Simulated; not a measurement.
Crystal: PbS.

```
Pb S
1.0
     4.08970    0.00000    0.00000
    -2.04485    3.54178    0.00000
     0.00000    0.00000    3.78817
Pb S
1 1
Direct
  0.00000 0.00000 0.00000
  0.66667 0.33333 0.50000
```

Measurements of this composition are mostly on another form, of space group No. 225.

```yaml
Program: an electronic-structure code
Task: relaxation of cell and atoms
Functional: RPBE
Dispersion: D3(BJ)
Potentials_or_basis: built-in PAW
Cutoff: "420 eV (not typed: the program's choice for these potentials)"
k_mesh: 8 × 8 × 7
Occupations: fermi-dirac, width 0.05 eV
Spin: no spin polarisation
```

At the start: volume 27.44 Å³/atom.

Question: Where does the relaxation end?

Answer: It ends after 7 steps and the volume is 20.61 Å³/atom (-24.9 %); space group P-6m2 (No. 187, to 0.05 Å).

Step by step:
```csv
step,energy change (eV),largest force (eV/Å),volume (Å³)
1,0.0000,0.0000,54.87
2,-0.4374,0.0000,47.26
3,-0.5617,0.0000,42.46
4,-0.6004,0.0000,40.51
5,-0.6037,0.0000,41.45
6,-0.6041,0.0000,41.22
7,-0.6031,0.0000,41.22
```

Final structure:
```
Pb S
1.0
     3.55661    0.00000    0.00000
    -1.77830    3.08011    0.00000
     0.00000    0.00000    3.76318
Pb S
1 1
Direct
  0.00000 0.00000 0.00000
  0.66667 0.33333 0.50000
```

Caveat: the volume moved by over 15 %; the plane-wave basis is chosen anew once the cell has moved, so the energies of steps on either side of that aren't comparable; pairwise dispersion overbinds metals, which lowers pressure and volume; the PAW data sets come from PBE, with cores solved anew for the run's functional, which leaves a small shift of forces and pressure.

Run time: the RPBE+D3(BJ) cell relaxation behind this (2 atoms in its input) took 13 s of wall time on 2 threads of Arm Neoverse V1, with a peak memory of 0.35 GiB. The command was `dft run input.yaml --threads 2 --pin off --max-ram 5632MiB --backend cpu --events-out ev --progress --plain --runs-dir out`. The host was shared with other jobs. The program was a development build.
